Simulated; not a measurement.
## YB2: what symmetry allows forces and stress to be

```xyz
3
Lattice="3.1873 -0.0330 0.0000 -1.6222 2.7803 0.0000 0.0000 0.0000 3.7160" Properties=species:S:1:pos:R:3 pbc="T T T"
Y     0.0000    0.0000   -0.0194
B    -0.0241    1.8118    1.8677
B     1.5891    0.9355    1.8677
```

Theory: DFT PBE, scalar-relativistic, plane waves, PAW.

Settings: cutoff 420 eV, Γ-centred mesh 14×14×10 on the computed 3-atom cell, Gaussian smearing of 0.10 eV; no spin polarisation.

This distorted cell has space group P2, with 2 operations.

Problem. Without a calculation: in which directions can each atom feel a force?

Solution. A force must be left unchanged by every operation that keeps its atom in place, so it lies in the space that those operations leave fixed. Atoms that the group maps onto each other feel forces of one size.
```csv
atom,site symmetry,operations at the site,equivalent to atom,allowed force (Cartesian)
Y1,2,2,1,"along (0.00, 0.00, 1.00)"
B2,1,1,2,any direction
B3,1,1,2,any direction
```

That leaves 4 independent force components of 9, tied by 1 condition that the forces sum to zero, so 3 remain. A relaxation in this cell that keeps the symmetry moves the atoms in these directions alone.

Problem. And the stress tensor?

Solution. It must be invariant under the point group, which leaves 4 independent components: yz, xz vanish.

Problem. Do the computed values obey this?

Solution. Yes. Forces (eV/Å):
```
Y1   0.000  0.000  0.353
B2   0.065  0.576 -0.177
B3  -0.065 -0.576 -0.177
```

Stress (GPa, compression positive, xx yy zz yz xz xy): 19.03 21.27 22.35 0.00 0.00 4.03. The program imposes the same operations on density, forces and stress, so this confirms the analysis and is no independent test of the calculation.

Run time: the PBE single point behind this (3 atoms in its input) needed 51 s on one thread (processor not recorded). Command: `dft run input.yaml --threads 1 --pin off --max-ram 1331MiB --backend cpu --events-out ev --progress --plain --runs-dir out`. The program was a development build.
